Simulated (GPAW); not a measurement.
MoWSe4:

```xyz
6
Lattice="3.3276 0.0000 0.0000 -1.6638 2.8818 0.0000 0.0000 0.0000 14.3233" Properties=species:S:1:pos:R:3 pbc="T T T"
W     0.0000    1.9212    0.0000
Mo    0.0000    0.0000    7.1617
Se    0.0000    0.0000   12.6413
Se    0.0000    1.9212    8.8349
Se    0.0000    1.9212    5.4885
Se    0.0000    0.0000    1.6820
```

The cell comes from a database or a generator and needn't be the stable form of this composition.

Base run:

```yaml
Program: GPAW 26.7.0
Functional: LDA
Potentials_or_basis: the program's PAW data sets (release 1.2.1) made for this functional
Cutoff: 600 eV
Basis: pw
k_mesh: 6 × 6 × 2
Occupations: fermi-dirac, width 0.05 eV
Spin: no spin polarisation
```

Its results: band gap on the k mesh 1.20 eV, indirect (least direct gap 1.21 eV); pressure -7.1 GPa; largest force 0.739 eV/Å.

The run is repeated on the same cell with these changes: functional from LDA to r2SCAN; potentials or basis from the program's PAW data sets (release 1.2.1) made for this functional to GPAW PAW data sets (gpaw-data 1.2.1). What comes out?

Band gap on the k mesh 1.29 eV, direct; pressure -2.3 GPa; largest force 0.408 eV/Å.

Caveats: spin-orbit coupling is left out, which moves the levels of the heavy elements; the PAW data sets were made with another functional, which shifts forces and pressure a little (some runs).

Not every run made on this cell is shown here.

Wall times with 6 atoms in the input: LDA band structure, 5.8 min on one thread of Arm Neoverse V1; r2SCAN band structure, 11 min on one thread of Arm Neoverse V2. Each time covers all that its run computed. The hosts were shared, so the times are rough.
